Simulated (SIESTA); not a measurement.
# TaRu (Cmmm) in SIESTA: reference runs, part 2 of 2

SIESTA 5.4.2. The steps go on from the part before.

**5. Single point, PBEsol, 15.48 Å³/atom**

TaRu.fdf

```
SystemName                      TaRu
SystemLabel                     TaRu
NumberOfSpecies                 2
NumberOfAtoms                   2
%block ChemicalSpeciesLabel
  1  73 Ta
  2  44 Ru
%endblock ChemicalSpeciesLabel

LatticeConstant                 1.0 Ang
%block LatticeVectors
     1.6317662595    -2.3099657016     0.0000000000
     1.6317662595     2.3099657016     0.0000000000
     0.0000000000     0.0000000000     4.1061671444
%endblock LatticeVectors
AtomicCoordinatesFormat         Fractional
%block AtomicCoordinatesAndAtomicSpecies
     0.5000000000     0.5000000000     0.5000000000  1  Ta
     0.0000000000     0.0000000000     0.0000000000  2  Ru
%endblock AtomicCoordinatesAndAtomicSpecies

%block kgrid.MonkhorstPack
   10   0   0  0.0
    0  10   0  0.0
    0   0   7  0.0
%endblock kgrid.MonkhorstPack
XC.Functional                   GGA
XC.Authors                      PBEsol
PAO.BasisSize                   DZP
PAO.EnergyShift                 0.003 Ry
Mesh.Cutoff                     800 Ry
OccupationFunction              FD
ElectronicTemperature           0.05 eV
MaxSCFIterations                120
SCF.MustConverge                false
SCF.Mixer.Method                Pulay
SCF.Mixer.Weight                0.25
SCF.Mixer.History               8
SCF.DM.Tolerance                5.0e-05
SCF.H.Tolerance                 1.0e-03 eV
WriteForces                     true
Charge.Mulliken                 end
%block PAO.Basis
  Ta 5
  n=5 0 2
    3.138 0.000
  n=6 0 2
    7.687 0.000
  n=5 1 2
    3.782 0.000
  n=6 1 1
    7.687
  n=5 2 2
    7.138 0.000
  Ru 5
  n=4 0 2
    3.003 0.000
  n=5 0 2
    8.548 0.000
  n=4 1 2
    3.442 0.000
  n=5 1 1
    8.548
  n=4 2 2
    5.925 0.000
%endblock PAO.Basis
```

On the command line:

```sh
> siesta TaRu.fdf > TaRu.out 2>&1
```

The run converged. Its results:

```yaml
Free_energy: -4519.5374 eV
Pressure: 3.6 GPa
Band_gap_on_the_k_mesh: none (metal or under the smearing width)
```

Caveat: short orbitals over semicore shells can move pressures by several GPa; the basis of atomic orbitals isn't converged, which shifts pressures, moduli and gaps.

**6. Single point, PBEsol, 15.80 Å³/atom**

TaRu.fdf, as its differences from that of step 5:

```diff
@@ -11,5 +11,5 @@
 %block LatticeVectors
-     1.6317662595    -2.3099657016     0.0000000000
-     1.6317662595     2.3099657016     0.0000000000
-     0.0000000000     0.0000000000     4.1061671444
+     1.6430201756    -2.3258970030     0.0000000000
+     1.6430201756     2.3258970030     0.0000000000
+     0.0000000000     0.0000000000     4.1344864334
 %endblock LatticeVectors
```

Potentials or basis: PseudoDojo 0.4 standard (PBEsol files), DZP (energy shift 0.003 Ry; two zetas on semicore shells).

On the command line:

```sh
> siesta TaRu.fdf > TaRu.out 2>&1
```

It converged, with:

```yaml
Free_energy: -4519.5408 eV
Pressure: -1.9 GPa
Band_gap_on_the_k_mesh: none (metal or under the smearing width)
```

Caveat: short orbitals over semicore shells can move pressures by several GPa; the basis of atomic orbitals isn't converged, which shifts pressures, moduli and gaps.

**7. Single point, PBEsol, 16.44 Å³/atom**

TaRu.fdf, as its differences from that of step 6:

```diff
@@ -11,5 +11,5 @@
 %block LatticeVectors
-     1.6430201756    -2.3258970030     0.0000000000
-     1.6430201756     2.3258970030     0.0000000000
-     0.0000000000     0.0000000000     4.1344864334
+     1.6650767696    -2.3571208228     0.0000000000
+     1.6650767696     2.3571208228     0.0000000000
+     0.0000000000     0.0000000000     4.1899895186
 %endblock LatticeVectors
```

On the command line:

```sh
> siesta < TaRu.fdf > TaRu.out 2>&1
```

Hardware: 1 thread of Arm Neoverse V2, shared host.

Results (log left out):

```
Free energy            : -4519.4864 eV
Pressure               : -11.3 GPa
Band gap on the k mesh : none (metal or under the smearing width)
```

Caveat: short orbitals over semicore shells can move pressures by several GPa; the basis of atomic orbitals isn't converged, which shifts pressures, moduli and gaps.

**8. Single point, PBEsol, 16.77 Å³/atom**

TaRu.fdf, as its differences from that of step 7:

```diff
@@ -11,5 +11,5 @@
 %block LatticeVectors
-     1.6650767696    -2.3571208228     0.0000000000
-     1.6650767696     2.3571208228     0.0000000000
-     0.0000000000     0.0000000000     4.1899895186
+     1.6758892594    -2.3724272311     0.0000000000
+     1.6758892594     2.3724272311     0.0000000000
+     0.0000000000     0.0000000000     4.2171980051
 %endblock LatticeVectors
```

On the command line:

```sh
> siesta TaRu.fdf > TaRu.out 2>&1
```

It converged, with:

- Free energy: -4519.4327 eV
- Pressure: -15.3 GPa
- Band gap on the k mesh: none (metal or under the smearing width)

Caveat: short orbitals over semicore shells can move pressures by several GPa; the basis of atomic orbitals isn't converged, which shifts pressures, moduli and gaps.

**9. Single point, PBEsol, 17.09 Å³/atom**

TaRu.fdf, as its differences from that of step 8:

```diff
@@ -11,5 +11,5 @@
 %block LatticeVectors
-     1.6758892594    -2.3724272311     0.0000000000
-     1.6758892594     2.3724272311     0.0000000000
-     0.0000000000     0.0000000000     4.2171980051
+     1.6865640011    -2.3875386400     0.0000000000
+     1.6865640011     2.3875386400     0.0000000000
+     0.0000000000     0.0000000000     4.2440598631
 %endblock LatticeVectors
```

Potentials or basis: PseudoDojo 0.4 standard (PBEsol files), DZP (energy shift 0.003 Ry; two zetas on semicore shells).

On the command line:

```sh
> siesta TaRu.fdf > TaRu.out 2>&1
```

Results (log left out):

```yaml
Free_energy: -4519.3638 eV
Pressure: -18.8 GPa
Band_gap_on_the_k_mesh: none (metal or under the smearing width)
```

Caveat: short orbitals over semicore shells can move pressures by several GPa; the basis of atomic orbitals isn't converged, which shifts pressures, moduli and gaps.

**10. Equation of state, PBEsol**

This step only gathers the single runs of the series.

Results:

| Property | Result |
| --- | --- |
| Equilibrium volume | 15.69 Å³/atom |
| Bulk modulus at fixed shape and positions | 265 GPa |
| Pressure derivative of the bulk modulus | 4.4 |

Energy against volume, from the lowest point:
```tsv
volume (Å³/atom)	energy (meV/atom)
15.155	15.19
15.477	1.67
15.800	0.00
16.122	8.85
16.445	27.17
16.767	54.06
17.090	88.48
```

Caveat: short orbitals over semicore shells can move pressures by several GPa; the cell was scaled at fixed shape and fractional positions, which overstates the stiffness of a crystal with free parameters, most of all of layers and chains; the basis of atomic orbitals isn't converged, which shifts pressures, moduli and gaps. Spin-orbit coupling is left out, which matters for the levels of Ta.

**11. Overview**

| task | cell | gap on the mesh (eV) | pressure (GPa) |
| --- | --- | --- | --- |
| single point | as given | none | -6.8 |
| single point | atoms moved at random, drawn with an rms of 0.05 Å | none | -6.3 |
| equation of state | as given | - | - |

Alike in all rows: level PBEsol; potentials or basis PseudoDojo 0.4 standard (PBEsol files), DZP (energy shift 0.003 Ry; two zetas on semicore shells); no spin polarisation; k mesh 10 × 10 × 7; smearing fermi-dirac 0.05 eV; grid cutoff 800 Ry; energy shift 0.003 Ry.

Caveats: short orbitals over semicore shells can move pressures by several GPa; the basis of atomic orbitals isn't converged, which shifts pressures, moduli and gaps; the cell was scaled at fixed shape and fractional positions, which overstates the stiffness of a crystal with free parameters, most of all of layers and chains (some runs).

Total energies depend on the potentials used, so only differences within one code and one set of settings carry meaning.
